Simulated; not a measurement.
All numbers below come from an electronic-structure code, DFT PBE, scalar-relativistic, plane waves, PAW. All cells share a 420 eV cutoff and Γ-centred k meshes spaced at most about 0.3 Å⁻¹ (about 0.25 or finer for metals, 2π included). No spin polarisation.

All energies are static (0 K, no zero-point motion).

Question: Order these relaxed structures of Ti2AlC by energy, lowest first, with the energy over the lowest of them.
1.

Space group P4mm (No. 99). a = 2.936 Å, b = 2.936 Å, c = 7.224 Å, α = 90.00°, β = 90.00°, γ = 90.00°
| atom | site | symmetry | x | y | z |
| --- | --- | --- | --- | --- | --- |
| Ti | 1b | 4mm | 0.5000 | 0.5000 | 0.7932 |
| Ti | 1a | 4mm | 0.0000 | 0.0000 | 0.1197 |
| Al | 1b | 4mm | 0.5000 | 0.5000 | 0.3733 |
| C | 1a | 4mm | 0.0000 | 0.0000 | 0.8267 |

2.

Space group P6_3/mmc (No. 194). a = 3.066 Å, b = 3.066 Å, c = 13.742 Å, α = 90.00°, β = 90.00°, γ = 120.00°
| atom | site | symmetry | x | y | z |
| --- | --- | --- | --- | --- | --- |
| Ti | 4f | 3m. | 0.3333 | 0.6667 | 0.0833 |
| Al | 2d | -6m2 | 0.3333 | 0.6667 | 0.7500 |
| C | 2a | -3m. | 0.0000 | 0.0000 | 0.0000 |

Answer: 2 (0 meV/atom), 1 (562 meV/atom). Forms: cell 2 MAX phase (211) type, P6_3/mmc; cell 1 P4mm. Counting Al or Ti atoms around C (for each partner element, those within 1.25 times its shortest distance or 1.15 times the sum of covalent radii, where it is the nearest in units of that sum or under 1.3): cell 2 has C 6; cell 1 has C 5. Origin: cell 1, invented; cell 2, reached from a Materials Project cell.

Cells relaxed within their symmetry can be saddle points. Some types were kept out of the candidates beforehand, so the set may lack a known form.
